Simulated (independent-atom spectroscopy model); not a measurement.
**BaTb₂NiO₅: X-ray fluorescence**

Material: BaTb₂NiO₅, density 7.881 g/cm³ (from a cell in the Crystallography Open Database). Simulated primary fluorescence of a thick homogeneous sample (Sherman equation, xraylib cascade cross sections); no secondary enhancement or detector response. Only a fixed set of main lines is modelled (Kα, Kβ; from Sc Lℓ, Lη, Lα, Lβ1-4,6,15, Lγ1-3; from Gd Mα and Mβ, which are rough), and Siegbahn partners within 80 eV are merged at their weighted mean. Lines under 1 keV or 0.3 % are left out.

Conditions: 30 keV photons, incidence 90°, take-off 30° from the surface.

| energy (keV) | assignment | relative intensity | depth (μm) |
| --- | --- | --- | --- |
| 1.239 | Tb Mα1,2 | 0.41 | 0.19 |
| 4.465 | Ba Lα1,2 | 9.4 | 1.6 |
| 4.827 | Ba Lβ1 | 7.0 | 2.0 |
| 4.897 | Ba Lβ3,4 | 5.9 | 2.1 |
| 5.157 | Ba Lβ2,15 | 2.1 | 2.4 |
| 5.531 | Ba Lγ1 | 1.2 | 2.1 |
| 5.546 | Tb Lℓ | 3.2 | 2.1 |
| 5.804 | Ba Lγ2,3 | 1.3 | 2.0 |
| 6.269 | Tb Lα1,2 | 83.1 | 2.3 |
| 6.284 | Tb Lη | 1.5 | 2.3 |
| 6.940 | Tb Lβ4 | 21.4 | 2.9 |
| 6.977 | Tb Lβ1 | 70.6 | 3.0 |
| 7.097 | Tb Lβ3 | 32.0 | 3.1 |
| 7.116 | Tb Lβ6 | 1.1 | 3.1 |
| 7.367 | Tb Lβ2,15 | 20.9 | 3.4 |
| 7.472 | Ni Kα1,2 | 100.0 | 3.5 |
| 8.105 | Tb Lγ1 | 10.5 | 2.6 |
| 8.265 | Ni Kβ1,3 | 8.3 | 2.2 |
| 8.413 | Tb Lγ2,3 | 8.8 | 2.1 |

The depth is the 1/e sampling depth of each line in this geometry.

Problem. How do the shares of the listed intensity compare with the atomic fractions?

Solution. Tb: 65.2 % of the intensity, 22.2 % of the atoms; Ni: 27.9 % of the intensity, 11.1 % of the atoms; Ba: 6.9 % of the intensity, 11.1 % of the atoms. Excitation, fluorescence yield and absorption in the matrix differ from line to line. No peak is listed for O (not excited, outside the range or under the cut).
